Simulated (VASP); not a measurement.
# A VASP study of BaTiO3 (PBEsol): structure first, properties next

What structure and properties does PBEsol give BaTiO3, and how near are they to the measured ones? The steps: relaxing cell and atoms (PBEsol), density, ELF and potential (PBEsol), bands along the symmetry lines (PBEsol), density of states (PBEsol), vibrations at Γ (PBEsol), response to an electric field (PBEsol), optical spectrum (PBEsol), band structure (PBEsol + SOC), bands along the symmetry lines (HSE06) and band structure (TB-mBJ). The start is a cell from a database of measured crystal structures.

Method: PBEsol; plane waves and PAW (Ba_sv, Ti_sv, O), in the first sound run; inputs show where later runs differ, in VASP 6.6.1.

Experimental background.

“X-ray diffractometry for the structure determination of a submicrometre single powder grain” (2009, pmc:2678016) reports for BaTiO3, tetragonal perovskite, by single-grain synchrotron X-ray diffraction (single powder grain about 600 x 600 x 300 nm on glass fibre, 300 K): lattice constant a (a of tetragonal cell) 3.9905 ± 0.0013 Å [single submicrometre grain (600 x 600 x 300 nm), not a bulk crystal; possible size effect].

“Soft Modes and Local Structural Transitions in Pb-free Ba(Ti0.8Zr0.2)O3-x(Ba0.7Ca0.3)TiO3 (x = 0.5): Pressure- and Temperature-dependent Raman Studies” (2013, arxiv:1305.1373) reports for BaTiO3, tetragonal perovskite, by Raman, 488 nm (bulk crystal, 300 K): Raman mode (narrow mode, interpreted as E (or coupled A1)) 512 cm⁻¹ [Lorentzian fit component of overlapping modes; tentative assignment; BTO sample not …].

Report form: the programs' logs are mostly left out.

The database entry behind the starting cell differs from later determinations by our own check (c/a about 0.6 % short), so it need not match the best structure at ambient conditions.

## Step 1: Set-up

Before any relaxation, the start is as follows. The structure is tetragonal, space group P4mm (No. 99). The conventional cell has a = 4.000 Å, b = 4.000 Å, c = 4.018 Å, α = 90.00°, β = 90.00°, γ = 90.00°. Ba has 12 O at 2.79 to 2.88 Å nearest. Nearest to Ti lie 6 O at 1.89 to 2.13 Å. O has 2 Ti at 1.89 to 2.13 Å and 4 Ba at 2.83 Å nearest. Nearest to O lie 2 Ti at 2.00 Å and 4 Ba at 2.79 to 2.88 Å. Farther neighbours and most contacts between anions are not listed.

## Step 2: Relaxing cell and atoms (PBEsol)

The start need not lie at this functional's minimum. ISIF = 3 frees volume, shape and positions, and EDIFFG sets the threshold on forces and stress at which the search stops. PBEsol restores the gradient expansion of exchange and is tuned for the cells of solids.

INCAR

```
SYSTEM = BaTiO3
PREC = Accurate
ENCUT = 520
EDIFF = 1E-06
NELM = 100
ISMEAR = 0
SIGMA = 0.05
LREAL = .FALSE.
ALGO = Normal
GGA = PS
NBANDS = 26
LORBIT = 11
LWAVE = .FALSE.
LCHARG = .FALSE.
KPAR = 4
IBRION = 2
NSW = 60
ISIF = 3
EDIFFG = -0.01
```

POSCAR

```
BaTiO3
1.0
    3.9998000000      0.0000000000      0.0000000000
    0.0000000000      3.9998000000      0.0000000000
    0.0000000000      0.0000000000      4.0180000000
Ba Ti O
1 1 3
Direct
    0.0000000000      0.0000000000      0.0000000000
    0.5000000000      0.5000000000      0.4900000000
    0.5000000000      0.5000000000      0.0190000000
    0.5000000000      0.0000000000      0.5170000000
    0.0000000000      0.5000000000      0.5170000000
```

KPOINTS

```
Automatic mesh
0
Gamma
6 6 6
0 0 0
```

The projector-augmented-wave data sets are Ba_sv, Ti_sv and O (PBE family, release 64).

Launch:

```sh
$ mpirun -np 4 vasp_std
```

It took 2.2 min on 4 MPI ranks of Intel Xeon Platinum 8259CL at 2.50GHz (Skylake/Cascade Lake), shared host; peak memory 0.92 GiB; 8.8 min of CPU time.

The gap is read on the k-mesh alone, so it is an upper bound where the band edges lie off the mesh. Harder data sets than Ba_sv exist (the GW ones), and pressures, volumes and forces can shift noticeably with them. The PAW data sets were made with PBE, which is usual practice but a small mismatch for other functionals. The run keeps the 8 symmetry operations of its start, so it cannot find a distortion of lower symmetry.

The steps of the relaxation:

```
step  energy less that of the first step (eV)  largest force (eV/Å)  pressure (GPa)  volume (Å³)
   1                                   0.0000                0.3240           -2.04        64.28
   2                                  -0.0029                0.0379            2.57        62.77
   3                                  -0.0079                0.1462            0.49        63.43
   4                                  -0.0107                0.0854            0.33        63.57
   5                                  -0.0121                0.0957            0.10        63.83
   6                                  -0.0122                0.0940            0.11        63.78
   7                                  -0.0132                0.0557           -0.09        63.91
   8                                  -0.0137                0.0651           -0.35        64.08
   9                                  -0.0141                0.0540            0.24        63.92
  10                                  -0.0141                0.0551            0.17        63.95
  11                                  -0.0143                0.0267            0.09        63.99
  12                                  -0.0144                0.0254            0.04        64.02
  13                                  -0.0144                0.0246            0.03        64.02
  14                                  -0.0144                0.0206            0.05        64.00
  15                                  -0.0144                0.0242            0.05        64.02
  16                                  -0.0144                0.0246            0.05        64.02
  17                                  -0.0144                0.0060            0.00        64.06
```

```
conventional cell, symmetrised  before  after  change
                         a (Å)   4.000  3.968  -0.8 %
                         b (Å)   4.000  3.968  -0.8 %
                         c (Å)   4.018  4.068  +1.3 %
              volume (Å³/atom)   12.86  12.81  -0.3 %
```

The atoms that moved most (Å, as changes of fractional coordinates times the final cell):

```
atom     dx     dy      dz  length
  O3  0.000  0.000   0.041   0.041
 Ti2  0.000  0.000  -0.034   0.034
 Ba1  0.000  0.000  -0.006   0.006
```

The relaxed structure:

```xyz
5
Lattice="3.9682 0.0000 0.0000 0.0000 3.9682 0.0000 0.0000 0.0000 4.0684" Properties=species:S:1:pos:R:3 pbc="T T T"
Ba    0.0000    0.0000   -0.0062
Ti    1.9841    1.9841    1.9598
O     1.9841    1.9841    0.1188
O     1.9841    0.0000    2.1026
O     0.0000    1.9841    2.1026
```

Numbers from this step:

* electrons: 40
* bands: 26
* irreducible k-points: 40
* symmetry operations: 8
* free energy (TOTEN): -42.00 eV
* Fermi energy: 4.117 eV
* pressure: -0.003825 GPa
* metallic: no
* valence top at k: 0.5, 0.5, 0.5
* conduction bottom at k: 0, 0, 0
* least direct gap at k: 0, 0, 0
* SCF cycles over all ionic steps: 113
* gap on the k-mesh: 1.761 eV
* least direct gap on the k-mesh: 2.193 eV

It ends with a largest force of 0.006 eV/Å and a pressure of 0.00 GPa. The volume lies -0.3 % from that of the database's start, which holds the thermal and zero-point expansion of its experiment.

## Step 3: Density, ELF and potential (PBEsol)

The relaxed cell gets a fresh self-consistent run, on a basis set for its own volume, to fix the density and to check the remaining stress.

INCAR, as its differences from that of step 2:

```diff
@@ -13,7 +13,5 @@
 LWAVE = .FALSE.
-LCHARG = .FALSE.
-KPAR = 4
-IBRION = 2
-NSW = 60
-ISIF = 3
-EDIFFG = -0.01
+LCHARG = .TRUE.
+ISIF = 2
+LELF = .TRUE.
+LVHAR = .TRUE.
```

POSCAR

```
BaTiO3
1.0
    3.9682067146      0.0000000000      0.0000000000
    0.0000000000      3.9682067146      0.0000000000
    0.0000000000      0.0000000000      4.0683841464
Ba Ti O
1 1 3
Direct
    0.0000000000      0.0000000000      0.9984746544
    0.5000000000      0.5000000000      0.4817189877
    0.5000000000      0.5000000000      0.0291996138
    0.5000000000      0.0000000000      0.5168033721
    0.0000000000      0.5000000000      0.5168033721
```

KPOINTS is that of step 2.

Launch:

```sh
$ mpirun -np 4 vasp_std
```

The job ended after 21 s (4 MPI ranks; peak memory 0.56 GiB).

This step gave:

```
SCF cycles   : 16
bands        : 28
Fermi energy : 4.069 eV
pressure     : -0.05181 GPa
```

Valence electrons inside each PAW sphere by angular momentum. Sphere charges, by row:

```
atom  s (e)  p (e)  d (e)  tot (e)
 Ba1  2.003  5.634  0.339    7.975
 Ti2  2.223  6.283  1.771    10.28
  O3  1.564  3.449      0    5.013
  O4  1.559  3.453      0    5.011
  O5  1.559  3.453      0    5.011
```

ELF in the ac plane at fractional y = 0.500, with atoms of Ti and O within 0.2 Å of it. It is the smooth field of the valence electrons, not physical close to the nuclei.

Values, 14 rows by 14 columns, each cell a mean:
```
0.02 0.03 0.08 0.31 0.67 0.82 0.79 0.74 0.80 0.79 0.58 0.22 0.04 0.02
0.07 0.05 0.05 0.16 0.46 0.74 0.82 0.83 0.81 0.67 0.36 0.11 0.05 0.06
0.39 0.31 0.16 0.09 0.15 0.32 0.42 0.45 0.41 0.27 0.12 0.10 0.21 0.34
0.71 0.65 0.45 0.18 0.08 0.09 0.14 0.16 0.13 0.08 0.09 0.25 0.53 0.68
0.81 0.82 0.73 0.37 0.12 0.21 0.38 0.45 0.34 0.15 0.14 0.50 0.78 0.82
0.64 0.76 0.78 0.43 0.19 0.42 0.71 0.80 0.65 0.31 0.19 0.57 0.81 0.73
0.40 0.66 0.78 0.42 0.26 0.65 0.92 0.97 0.89 0.49 0.23 0.56 0.80 0.59
0.64 0.76 0.76 0.37 0.25 0.64 0.91 0.97 0.88 0.48 0.21 0.50 0.81 0.73
0.82 0.80 0.64 0.25 0.14 0.36 0.60 0.69 0.55 0.27 0.13 0.36 0.73 0.81
0.70 0.63 0.39 0.14 0.09 0.17 0.25 0.28 0.23 0.13 0.08 0.20 0.49 0.66
0.28 0.22 0.11 0.12 0.27 0.43 0.49 0.51 0.48 0.38 0.22 0.11 0.14 0.24
0.07 0.06 0.07 0.24 0.57 0.76 0.78 0.78 0.79 0.72 0.48 0.17 0.06 0.06
0.02 0.03 0.10 0.40 0.73 0.81 0.67 0.53 0.72 0.81 0.66 0.29 0.06 0.02
0.01 0.02 0.11 0.43 0.74 0.80 0.61 0.42 0.67 0.81 0.68 0.32 0.06 0.02
```
Columns run along a (4.0 Å), rows up along c (4.1 Å). Atoms in or near the plane, at fractional coordinates: Ti at (0.50, 0.48), O at (0.50, 0.03), O at (0.00, 0.52).

Valence density in the ac plane at fractional y = 0.500, with atoms of Ti and O within 0.2 Å of it. It is the smooth field of the valence electrons, not physical close to the nuclei.

Values in e/Å³, 14 rows by 14 columns, each cell a mean:
```
 0  0  0  0  1  2  4  5  3  1  0  0  0  0
 0  0  0  0  0  1  1  2  1  1  0  0  0  0
 0  0  0  0  0  0  0  0  0  0  0  0  0  0
 1  0  0  0  0  0  0  0  0  0  0  0  0  0
 2  2  1  0  0  1  2  2  1  1  0  0  1  2
 6  4  2  1  1  2  5  7  4  2  1  1  2  5
 8  5  2  1  1  5 10 13  9  3  1  1  3  6
 6  4  2  1  1  4 10 12  8  3  1  1  2  4
 2  1  1  0  1  2  4  5  4  1  0  0  1  1
 1  0  0  0  0  1  1  2  1  1  0  0  0  0
 0  0  0  0  0  1  1  1  1  0  0  0  0  0
 0  0  0  0  0  1  2  3  2  1  0  0  0  0
 0  0  0  0  1  2  5  7  5  2  0  0  0  0
 0  0  0  0  1  3  6  8  5  2  1  0  0  0
```
Columns run along a (4.0 Å), rows up along c (4.1 Å). Atoms in or near the plane, at fractional coordinates: Ti at (0.50, 0.48), O at (0.50, 0.03), O at (0.00, 0.52).

Electrostatic potential energy in the ac plane at fractional y = 0.500, with atoms of Ti and O within 0.2 Å of it. With pseudopotentials it is smooth inside the atoms' cores, unlike the true potential.

Ten even steps from '0' (-60 eV) to '9' (4 eV), each cell a mean:
```
99999732489999
99999987899999
99999999999999
99999888899999
57998643468986
12786310147862
21685100026841
13785100026862
78997310148997
99998644579999
99999887899999
99999854699999
99999511279999
99999412169999
```
Columns run along a (4.0 Å; values clipped at the 3rd and 97th percentile), rows up along c (4.1 Å). Atoms in or near the plane, at fractional coordinates: Ti at (0.50, 0.48), O at (0.50, 0.03), O at (0.00, 0.52).

In this run the pressure is -0.05 GPa, small enough to go on.

## Step 4: Bands along the symmetry lines (PBEsol)

Levels along the symmetry lines show where the bands peak and cross; KPOINTS_OPT computes them in the converged potential.

INCAR

```
SYSTEM = BaTiO3
PREC = Accurate
ENCUT = 520
EDIFF = 1E-06
NELM = 100
ISMEAR = 0
SIGMA = 0.05
LREAL = .FALSE.
ALGO = Normal
GGA = PS
NBANDS = 35
LORBIT = 11
LWAVE = .FALSE.
LCHARG = .FALSE.
KPAR = 4
```

POSCAR is that of step 3.

KPOINTS is that of step 3.

KPOINTS_OPT

```
Line mode
16
Line-mode
Reciprocal
  0.00000000   0.00000000   0.00000000 GAMMA
  0.00000000   0.50000000   0.00000000 X

  0.00000000   0.50000000   0.00000000 X
  0.50000000   0.50000000   0.00000000 M

  0.50000000   0.50000000   0.00000000 M
  0.00000000   0.00000000   0.00000000 GAMMA

  0.00000000   0.00000000   0.00000000 GAMMA
  0.00000000   0.00000000   0.50000000 Z

  0.00000000   0.00000000   0.50000000 Z
  0.00000000   0.50000000   0.50000000 R

  0.00000000   0.50000000   0.50000000 R
  0.50000000   0.50000000   0.50000000 A

  0.50000000   0.50000000   0.50000000 A
  0.00000000   0.00000000   0.50000000 Z

  0.00000000   0.50000000   0.00000000 X
  0.00000000   0.50000000   0.50000000 R

  0.50000000   0.50000000   0.00000000 M
  0.50000000   0.50000000   0.50000000 A
```

Launch:

```sh
$ mpirun -np 4 vasp_std
```

The job ended after 57 s (4 MPI ranks; peak memory 1.1 GiB).

This step gave:

```yaml
scf_cycles: 15
bands: 35
fermi_energy: 4.094 eV
pressure: -0.07414 GPa
least_gap_on_mesh_and_path: 1.760 eV
least_direct_gap_on_mesh_and_path: 2.192 eV
```

Electronic bands along the path, in eV, zero at the valence-band top; v1 is the highest filled band, c1 the lowest empty one:

```
          point     v4     v3     v2     v1    c1    c2    c3    c4
              Γ  -1.27  -0.55  -0.43  -0.43  1.76  2.16  2.16  4.14
0.47 of the way  -1.58  -1.26  -0.86  -0.72  2.20  2.67  2.70  4.22
              X  -1.96  -1.77  -1.24  -1.05  2.29  3.55  3.62  4.18
0.47 of the way  -1.76  -1.61  -1.14  -0.61  2.76  3.63  3.68  4.62
              M  -1.89  -1.06  -1.06  -0.08  3.65  3.65  4.01  4.58
0.47 of the way  -2.05  -1.19  -1.07  -0.52  2.76  3.02  3.22  4.67
              Γ  -1.27  -0.55  -0.43  -0.43  1.76  2.16  2.16  4.14
0.53 of the way  -1.75  -1.50  -0.60  -0.60  1.84  2.97  2.97  4.14
              Z  -2.07  -2.07  -0.74  -0.74  1.92  3.56  3.56  4.14
0.53 of the way  -1.48  -1.40  -1.17  -0.67  2.91  3.57  3.61  4.83
              R  -1.80  -1.03  -0.99  -0.33  3.57  3.59  3.92  4.96
0.53 of the way  -2.61  -0.68  -0.51  -0.28  3.84  3.91  4.07  6.29
              A  -2.53  -0.24  -0.24   0.00  4.19  4.19  4.24  6.32
0.47 of the way  -2.37  -0.86  -0.78  -0.63  3.43  3.73  3.76  6.21
              Z  -2.07  -2.07  -0.74  -0.74  1.92  3.56  3.56  4.14
      jump to X  -1.96  -1.77  -1.24  -1.05  2.29  3.55  3.62  4.18
0.47 of the way  -1.58  -1.53  -1.33  -0.79  2.88  3.57  3.68  4.78
              R  -1.80  -1.03  -0.99  -0.33  3.57  3.59  3.92  4.96
      jump to M  -1.89  -1.06  -1.06  -0.08  3.65  3.65  4.01  4.58
0.53 of the way  -2.65  -0.70  -0.70  -0.04  3.93  3.93  4.14  5.95
              A  -2.53  -0.24  -0.24   0.00  4.19  4.19  4.24  6.32
```

Of the projections kept (Ba, Ti, O), the largest for each band there; the rest of the weight can lie on other orbitals:

```
point      v4      v3      v2      v1       c1       c2       c3       c4
    Γ  O 0.98  O 0.87  O 0.89  O 0.89  Ti 0.97  Ti 0.84  Ti 0.84  Ti 0.94
    X  O 0.71  O 0.81  O 0.83  O 0.88  Ti 0.91  Ti 0.80  Ti 0.80  Ti 0.92
    M  O 0.85  O 0.88  O 0.88  O 0.98  Ti 0.82  Ti 0.82  Ti 0.87  Ti 0.89
    Γ  O 0.98  O 0.87  O 0.89  O 0.89  Ti 0.97  Ti 0.84  Ti 0.84  Ti 0.94
    Z  O 0.71  O 0.91  O 0.93  O 0.93  Ti 1.00  Ti 0.81  Ti 0.81  Ti 0.95
    R  O 0.85  O 0.88  O 0.88  O 0.97  Ti 0.83  Ti 0.82  Ti 0.86  Ti 0.87
```

The path finds the gap of the mesh within 0.02 eV, so the mesh comes close to both band edges.

## Step 5: Density of states (PBEsol)

Here the states are counted by energy and projected on the atoms. The mesh is finer than in the run before.

INCAR, as its differences from that of step 4:

```diff
@@ -5,3 +5,3 @@
 NELM = 100
-ISMEAR = 0
+ISMEAR = -5
 SIGMA = 0.05
@@ -15 +15,2 @@
 KPAR = 4
+NEDOS = 2001
```

POSCAR is that of step 4.

KPOINTS

```
Automatic mesh
0
Gamma
8 8 8
0 0 0
```

Launch:

```sh
$ mpirun -np 4 vasp_std
```

Run time: 36 s. Hardware: 4 MPI ranks; peak memory 1.1 GiB; 2.3 min of CPU time.

This step gave:

* irreducible k-points: 75
* Fermi energy: 3.828 eV
* pressure: -0.07228 GPa
* gap on the k-mesh: 1.762 eV

The density of states has structure finer than the step of the table below, so its rows give means over 0.5 eV, whole bins alone (the curve runs from -12.0 to 6.97 eV). Peaks (eV: height): total -10.03: 12.1, -9.79: 10.4, -2.87: 8.67, -2.63: 9.57; O p -2.87: 4.50, -2.63: 4.57, -1.08: 5.00, -0.76: 4.34; Ti d -2.63: 1.13, 3.55: 5.48, 4.69: 1.37; Ba p -10.03: 10.4, -9.79: 9.20; Ba d -2.87: 0.274.

States under -12.0 eV and over 7.0 eV are left out. Density of states against energy, zero at the valence-band top; means over each step; 7 of 8 lines; values in states/eV/cell:

```
energy (eV)   total      O p     Ti d     Ba p     Ba d     Ti p     Ti s
      -11.5       0        0        0        0        0        0        0
      -11.0  0.0533  0.00196   3.9e-4   0.0420   2.8e-5   1.3e-5        0
      -10.5    2.18   0.0610   0.0114     1.77  0.00192   4.7e-4   1.6e-4
      -10.0    8.56    0.136   0.0237     7.37  0.00369  0.00502  0.00133
       -9.5    1.23  0.00719  0.00241     1.09   2.5e-4   6.6e-4   4.3e-4
       -9.0       0        0        0        0        0        0        0
       -8.5       0        0        0        0        0        0        0
       -8.0       0        0        0        0        0        0        0
       -7.5       0        0        0        0        0        0        0
       -7.0       0        0        0        0        0        0        0
       -6.5       0        0        0        0        0        0        0
       -6.0       0        0        0        0        0        0        0
       -5.5       0        0        0        0        0        0        0
       -5.0       0        0        0        0        0        0        0
       -4.5   0.776    0.397   0.0818  0.00102  0.00633  0.00761   0.0808
       -4.0    3.43     1.70    0.597   0.0218   0.0370   0.0491    0.147
       -3.5    3.96     1.96    0.736   0.0612   0.0500   0.0843   0.0327
       -3.0    5.76     2.98    0.647    0.138    0.143    0.222   0.0348
       -2.5    5.96     2.97    0.642    0.349    0.151    0.106   0.0160
       -2.0    3.08     1.76    0.233   0.0608   0.0607   0.0675   0.0232
       -1.5    2.56     1.60   0.0989   0.0357   0.0484   0.0308   0.0104
       -1.0    6.61     4.36    0.181    0.154    0.101   0.0482   0.0108
       -0.5    3.63     2.55   0.0540   0.0540   0.0421   0.0120  0.00130
        0.0   0.304    0.225   4.6e-4   7.3e-4  0.00305   1.8e-4        0
        0.5       0        0        0        0        0        0        0
        1.0       0        0        0        0        0        0        0
        1.5  1.7e-4   6.8e-6   1.3e-4        0   6.8e-6        0        0
        2.0   0.312   0.0181    0.237   7.2e-5  0.00542   2.3e-4   5.6e-5
        2.5    1.68    0.150     1.24  0.00116   0.0243  0.00265   7.0e-4
        3.0    2.70    0.315     1.99  0.00319   0.0336  0.00337  0.00121
        3.5    5.43    0.731     4.04  0.00915   0.0656  0.00551  0.00157
        4.0    1.94    0.246     1.48  0.00682   0.0272  0.00202   3.4e-4
        4.5    1.13   0.0767    0.910   1.9e-4  0.00320   0.0148  0.00560
        5.0    1.65    0.146     1.19   6.8e-4   0.0542   0.0249   0.0178
        5.5    1.31    0.148    0.730  0.00131    0.151   0.0217   0.0104
        6.0    1.78    0.242    0.854  0.00305    0.271   0.0291   0.0183
        6.5    2.09    0.319    0.766  0.00490    0.471   0.0300   0.0129
```

The gap on this mesh is 1.76 eV. In the top eV of the valence band the largest shares in the PAW spheres are O p 69 %. The rest lies in smaller channels or between the spheres.

(Part 1 of 3 ends here.)

[Lines on the potential files, build, host, timing and source positions are cut from VASP's logs without a mark.]

[Logs are printed without paths, hosts, clocks, repeated set-up lines and the standing remarks that a program may print on its own settings, such as how far it seeks lower states.]

[Hosts, paths, dates, database ids (printed as entryN), source tags and the programs' standing remarks are cut or masked in the printed files.]

[A measured line is paired with the nearest computed mode of its activity, which favours agreement.]

[In band tables of VASP the shares of atoms and orbitals are scaled to a sum of 1 inside the atoms' spheres.]
